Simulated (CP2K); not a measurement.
# CuO: band structure with r2SCAN

The system is CuO.

```xyz
4
Lattice="2.8831 0.0000 0.0000 0.8071 2.7845 0.0000 -0.4133 -0.4048 5.1454" Properties=species:S:1:pos:R:3 pbc="T T T"
Cu    0.4032    1.3111    0.3110
Cu    1.2860    0.2371    2.4396
O     1.7711    0.7175    1.3581
O     1.4550    1.3039    3.6096
```

The cell isn't the ideal one: all atoms moved at random, sigma 0.25 Å a component, cell strained at random, sigma 0.03.

| Quantity | Value |
| --- | --- |
| Program | CP2K 2026.2 |
| Task | band structure |
| Functional | r2SCAN |
| Potentials or basis | POTENTIAL_UZH Cu GTH-SCAN-q11, O GTH-SCAN-q6; TZVP-MOLOPT-SCAN-GTH basis |
| Density cutoff | 11565 eV |
| k mesh | 10 × 10 × 5 |
| Occupations | fermi-dirac, width 0.05 eV |
| Spin | no spin polarisation |
| SCF solver | diagonalisation with k points |
| Quickstep method | GPW |
| EPS_DEFAULT | 1.0E-9 |
| EPS_SCF | 1.0E-6 |
| MAX_SCF | 100 |
| SCF_GUESS | ATOMIC |
| k points reduced by the point group | yes |
| Mesh centred on Gamma | yes |
| CHOLESKY | OFF |
| EPS_EIGVAL | 1.0E-7 |
| MIXING METHOD | BROYDEN_MIXING |
| MIXING ALPHA | 0.4 |
| NBUFFER | 8 |
| NGRIDS | 4 |
| Basis sets | Cu TZVP-MOLOPT-SCAN-GTH-q11, O TZVP-MOLOPT-SCAN-GTH-q6 |
| Potentials | Cu GTH-SCAN-q11 of POTENTIAL_UZH, O GTH-SCAN-q6 of POTENTIAL_UZH |
| ADDED_MOS | [20] |
| Points a segment of the path (NPOINTS) | 8 |
| Bands added on the path | 4 |
| MPI ranks | 2 |
| REL_CUTOFF (Ry) | 60 Ry |
| MIXING BETA (1/bohr) | 1.5 1/bohr |
| CUTOFF of the grids | 850 Ry |

```
Pressure               : 94.8 GPa
Largest force          : 43.009 eV/Å
Band gap on the k mesh : none (metal or under the smearing width)
Mulliken charges       : Cu +0.49, +0.77; O -0.52, -0.74 e
```

Forces in eV/Å, atoms in the order of the input:
```
Cu   -1.012   0.684  -3.681
Cu  -16.782 -22.518  32.574
O    16.298  16.000 -34.990
O     1.136   5.496   5.781
```

Stress tensor (GPa, compression positive):
```
 53.14  31.39 -62.05
 31.39  57.52 -45.18
-62.05 -45.18 173.63
```

Levels at the corners of the path, in eV from the Fermi level:
| point | band 14 | band 15 | band 16 | band 17 | band 18 | band 19 | band 20 | band 21 |
| --- | --- | --- | --- | --- | --- | --- | --- | --- |
| X | -2.24 | -1.61 | -1.07 | -0.10 | -0.05 | 2.67 | 3.96 | 10.61 |
| Γ | -2.25 | -1.91 | -0.80 | 0.04 | 0.25 | 1.66 | 6.59 | 6.83 |
| Y | -2.26 | -1.98 | -1.65 | -0.44 | 0.92 | 4.04 | 5.68 | 6.37 |
| L | -2.14 | -1.90 | -1.21 | -0.87 | 0.23 | 4.86 | 5.63 | 6.90 |
| Γ | -2.25 | -1.91 | -0.80 | 0.04 | 0.25 | 1.66 | 6.59 | 6.83 |
| Z | -2.01 | -1.67 | -1.38 | -0.09 | 0.70 | 4.79 | 5.55 | 7.08 |
| N | -2.05 | -1.64 | -1.53 | -0.21 | 0.93 | 4.35 | 5.45 | 7.20 |
| Γ | -2.25 | -1.91 | -0.80 | 0.04 | 0.25 | 1.66 | 6.59 | 6.83 |
| M | -2.14 | -1.84 | -1.59 | -1.12 | 1.37 | 3.70 | 6.54 | 7.86 |
| R | -1.89 | -1.80 | -1.36 | -0.86 | 0.64 | 4.57 | 5.76 | 7.85 |
| Γ | -2.25 | -1.91 | -0.80 | 0.04 | 0.25 | 1.66 | 6.59 | 6.83 |

It took 4.9 min on 2 MPI ranks on Arm Neoverse V1, on a shared host.

Caveat: Mulliken charges move with the basis; the cell as given lies far from equilibrium; so large a pressure means that the cell lies far from this level's equilibrium, or that cutoff or potentials fall short; the basis of atomic orbitals isn't converged, which shifts pressures, moduli and gaps; the run has no spin polarisation; semilocal functionals often make such compounds metallic where correlation or magnetic order opens a gap, which also shifts bond lengths; forces of over 1 eV/Å show positions far from the minimum, so gaps and moduli don't describe the material at rest.
